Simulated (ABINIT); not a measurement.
CeS: single point with PBE

Crystal: CeS.

```
Ce S
1.0
     0.00000    2.88900    2.88900
     2.88900    0.00000    2.88900
     2.88900    2.88900    0.00000
Ce S
1 1
Direct
  0.00000 0.00000 0.00000
  0.50000 0.50000 0.50000
```

* Program: ABINIT 10.8.3 (patched build)
* Task: single point
* Functional: PBE
* Potentials or basis: JTH PAW PBE v2.0
* Cutoff: 544 eV
* k mesh: 8 × 8 × 8
* Occupations: fermi-dirac, width 0.05 eV
* Spin: collinear spin, ferromagnetic start
* Starting moments: [1.0, 0.0] μB
* Fine-grid cutoff: 1088.46 eV
* Exchange and correlation inside the PAW spheres: full angular mesh (pawxcdev 0, this build's default; the released program takes 1)

```json
{
 "Pressure": "-2.5 GPa",
 "Band gap on the k mesh": "none (metal or under the smearing width)",
 "Net moment": "0.66 μB per cell",
 "Site moments": "Ce +0.59; S -0.01 μB",
 "Valence electrons inside the program's atomic spheres": "Ce 9.01; S 3.61"
}
```

Levels at points of the mesh, in eV from the Fermi level:
Spin up:
```
           k point  band 6  band 7  band 8  band 9  band 10  band 11  band 12  band 13
(0.00, 0.00, 0.00)   -3.25   -3.25   -3.25   -0.05     0.22     0.22     0.22     0.41
(0.50, 0.00, 0.00)   -5.84   -4.72   -4.72   -0.09     0.07     0.07     0.25     0.25
(0.50, 0.50, 0.00)   -3.78   -3.33   -3.33   -1.86     0.15     0.17     0.24     0.24
```
Spin down:
```
           k point  band 7  band 8  band 9  band 10  band 11  band 12
(0.00, 0.00, 0.00)   -3.21   -3.21    0.32     0.34     0.34     0.34
(0.50, 0.00, 0.00)   -4.69   -4.69    0.28     0.43     0.43     0.65
(0.50, 0.50, 0.00)   -3.30   -3.30   -1.73     0.53     0.56     0.63
```

Wall time 2.1 min on 1 thread of Arm Neoverse V1, on a shared host, peak memory 0.19 GiB.

Caveat: the magnetic or orbital state may not be the lowest; small starting moments can end in a higher magnetic state in this program; spin-orbit coupling is left out, which moves the levels of the heavy elements; without U or exact exchange the f levels are misplaced, which can close gaps and shift moments and volumes. With open d or f shells a metallic result of PBE can be an artefact of self-interaction; +U or a hybrid may open a gap.
